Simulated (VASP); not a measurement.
Set up this calculation in VASP 6.6.1, as the native input.

```
Task                   : core levels
Functional             : LDA
Potentials or basis    : VASP PAW LDA potentials, release 64 (Si)
Cutoff                 : 520 eV
k mesh                 : 11 × 10 × 6
Occupations            : gaussian, width 0.02 eV
Spin                   : no spin polarisation
Further INCAR settings : ALGO = Fast; EDIFF = 1e-06
```

The structure of Si lies in POSCAR:

```
Si
1.0
    0.0000000000      0.0000000000      2.4663543900
    2.6205428100      0.0000000000      0.0000000000
    0.0000000000      4.5389133000      0.0000000000
Si
2
Direct
    0.8650043700      0.0204068500      0.9092805900
    0.1349956300      0.4795931500      0.5907194100
```

This isn't the form of Si at room conditions, which is diamond.

The cell isn't the ideal one: all atoms moved at random, sigma 0.4 Å a component.

The input as run:

INCAR

```
  ALGO = Fast
  EDIFF = 1E-6
  ENCUT = 520
  GGA = CA
  ICORELEVEL = 1
  ISIF = 2
  ISMEAR = 0
  LASPH = True
  LCHARG = False
  LREAL = False
  LWAVE = False
  NELM = 60
  PREC = Accurate
  SIGMA = 0.02
```

KPOINTS

```
k-points
0
Gamma
  11 10 6
```

Potentials or basis: VASP PAW LDA potentials, release 64 (Si).

Command:

```sh
$ cat potpaw_LDA.64/Si/POTCAR > POTCAR
$ mpirun -np 1 vasp_std > vasp.out
```

It gave:

```yaml
Pressure: 37.6 GPa
Largest_force: 7.719 eV/Å
Band_gap_on_the_k_mesh: none (metal or under the smearing width)
```

Caveat: the pressure on the cell as given is tens of GPa; forces of over 1 eV/Å show positions far from the minimum, so gaps and moduli don't describe the material at rest.

It took 25 s on 1 thread of Intel(R) Xeon(R) 6975P-C (Granite Rapids) (shared host), peak memory 0.17 GiB.
